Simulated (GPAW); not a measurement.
Input of a GPAW 26.7.0 run:

Contents of run.py:

```python
import json
import numpy as np
from ase import Atoms
from ase.dft.bandgap import bandgap
from ase.io import write
from gpaw import GPAW, PW
from gpaw.response.g0w0 import G0W0

atoms = Atoms(['Ca', 'F', 'F'],
              cell=[[0.0, 2.731, 2.731],
                    [2.731, 0.0, 2.731],
                    [2.731, 2.731, 0.0]],
              scaled_positions=[[0.0, 0.0, 0.0],
                                [0.75, 0.75, 0.75],
                                [0.25, 0.25, 0.25]],
              pbc=True)

calc = GPAW(mode=PW(600),
            xc='RPBE',
            kpts={'size': (4, 4, 4), 'gamma': True},
            occupations={'name': 'fermi-dirac', 'width': 0.001},
            nbands=22,
            convergence={'density': 1e-06},
            maxiter=150,
            txt='gpaw.txt')
atoms.calc = calc
energy = atoms.get_potential_energy()
calc.write('gs.gpw')
write('result.traj', atoms)
print(f'Energy: {energy:.6f} eV')
print('Fermi level:', round(calc.get_fermi_level(), 4), 'eV')
print(f'Gap: {bandgap(calc)[0]:.4f} eV, direct: {bandgap(calc, direct=True)[0]:.4f} eV')

calc.diagonalize_full_hamiltonian(nbands=96)
calc.write('full.gpw', mode='all')

ibz = calc.get_ibz_k_points()
gap, vbm, cbm = bandgap(calc, output=None)
gap, direct, _ = bandgap(calc, direct=True, output=None)
gamma = int(np.abs(ibz).sum(1).argmin())
kpts = sorted({gamma, vbm[1], cbm[1], direct[1]})
gw = G0W0(calc='full.gpw',
          filename='gw',
          ecut=100,
          ecut_extrapolation=True,
          relbands=(-2, 2),
          kpts=kpts,
          integrate_gamma='WS',
          ppa=True)
gw.calculate()
results = {mode: {key: np.asarray(r[key]).tolist() for key in ['f', 'eps', 'vxc', 'exx', 'sigma', 'Z', 'qp', 'sigma_eskn']}
           for mode, r in gw.all_results.items()}
json.dump({'kpts': ibz[kpts].tolist(), 'results': results}, open('gw.json', 'w'))
for mode, r in results.items():
    f, qp = np.array(r['f']), np.array(r['qp'])
    print(mode, 'quasiparticle energies (eV):')
    print(qp.round(3))
    print(mode, 'gap:', round(qp[f < 0.5].min() - qp[f > 0.5].max(), 4), 'eV')
```

Potentials or basis: the program's PAW data sets (release 1.2.1) made for this functional, pw.

Launch:

```sh
$ OMP_NUM_THREADS=1 python run.py
```

Predict the quasiparticle gap.

10.32 eV.

Estimate the least direct quasiparticle gap.

10.65 eV.

Estimate the band gap on the k mesh, mean-field level.

7.62 eV, indirect (least direct gap 7.88 eV).

Caveat: the k mesh is coarse (spacing up to 0.50 Å⁻¹), so the values aren't converged; the quasiparticle gap is taken among the few k points that were corrected; the long-wavelength limit can be off by a per cent or two. A k mesh can miss the band edges.

Time and hardware: the GPAW run behind this (3 atoms in its input) took 1.7 min (wall time) on one thread of Intel Xeon Platinum 8581C (Emerald Rapids). The host was shared with other jobs.
